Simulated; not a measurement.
## CoO: the effect of functional

CoO:

```
Co O
1.0
     1.58057    0.91254    2.53178
    -1.58057    0.91254    2.53178
     0.00000   -1.82508    2.53178
Co O
1 1
Direct
  0.99898 0.99898 0.99898
  0.75102 0.75102 0.75102
```

Measurements of this composition are mostly on another form, of space group No. 225.

The cell isn't the ideal one: volume scaled by 0.96.

Alike in all runs:

* Program: an electronic-structure code
* Task: single point
* Potentials or basis: all-electron LAPW, scalar-relativistic
* Basis error allowed: 0.001 eV/atom
* k mesh: 10 × 10 × 10
* Occupations: fermi-dirac, width 0.05 eV
* Spin: collinear spin, ferromagnetic start
* Starting moments: [2.0, 0.0] μB

Question: One run gave: pressure 11.1 GPa; moment 2.97 μB. Which functional did it use?
A. PBEsol
B. LDA
C. r2SCAN

Answer: C.

```csv
functional,cutoff,pressure (GPa),moment (μB)
LDA,468 eV (chosen from the basis error),-13.2,2.31
PBEsol,469 eV (chosen from the basis error),-3.9,2.56
r2SCAN,469 eV (chosen from the basis error),11.1,2.97
```

Caveats: a cell with one magnetic atom can't hold antiferromagnetic order, which such compounds often take.

Wall times with 2 atoms in the input: LDA single point, 40 s on 2 threads of Arm Neoverse V2; PBEsol single point, 58 s on 2 threads of Arm Neoverse V1; r2SCAN single point, 72 s on 2 threads of Arm Neoverse V2. This isn't a like-for-like benchmark. The hosts were shared with other jobs. The program was a development build.
